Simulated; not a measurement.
Crystal: Li2S.

```
S Li
1.0
     0.00000    2.84450    2.84450
     2.84450    0.00000    2.84450
     2.84450    2.84450    0.00000
S Li
1 2
Cartesian
  0.0000 0.0000 0.0000
  4.2668 4.2668 4.2668
  1.4223 1.4223 1.4223
```

| Quantity | Value |
| --- | --- |
| Program | unnamed code |
| Task | relaxation of cell and atoms |
| Functional | RPBE |
| Potentials or basis | built-in PAW |
| Cutoff | 420 eV (not typed: the program's choice for these potentials) |
| k mesh | 8 × 8 × 8 |
| Occupations | fermi-dirac, width 0.05 eV |
| Spin | no spin polarisation |

At the start: volume 15.34 Å³/atom.

Question: How do energy, volume and symmetry change on relaxing?

Answer: It ends after 4 steps and the volume is 16.10 Å³/atom (+4.9 %); space group Fm-3m (No. 225, to 0.05 Å).

The path:
```tsv
step	energy change (eV)	largest force (eV/Å)	volume (Å³)
1	0.0000	0.0000	46.03
2	-0.0124	0.0000	47.49
3	-0.0143	0.0000	48.30
4	-0.0143	0.0000	48.30
```

Final structure:
```cif
data_structure
_symmetry_space_group_name_H-M 'P 1'
_symmetry_Int_Tables_number 1
_cell_length_a 4.0877
_cell_length_b 4.0877
_cell_length_c 4.0877
_cell_angle_alpha 60.000
_cell_angle_beta 60.000
_cell_angle_gamma 60.000
_cell_volume 48.30
loop_
_atom_site_label
_atom_site_type_symbol
_atom_site_fract_x
_atom_site_fract_y
_atom_site_fract_z
_atom_site_occupancy
S1 S 0.00000 0.00000 0.00000 1
Li1 Li 0.75000 0.75000 0.75000 1
Li2 Li 0.25000 0.25000 0.25000 1
```

Caveat: the plane-wave basis is chosen anew once the cell has moved, so the energies of steps on either side of that aren't comparable; the PAW data sets come from PBE, with cores solved anew for the run's functional, which leaves a small shift of forces and pressure.

Cost: the RPBE cell relaxation behind this (3 atoms in its input) took 1.4 s (wall time) on 2 threads of Intel Xeon Platinum 8488C (Sapphire Rapids), with a peak memory of 0.38 GiB. The command was `dft run input.yaml --threads 2 --pin off --max-ram 5632MiB --backend cpu --events-out ev --progress --plain --runs-dir out`. The host was shared with other jobs. The program was a development build.
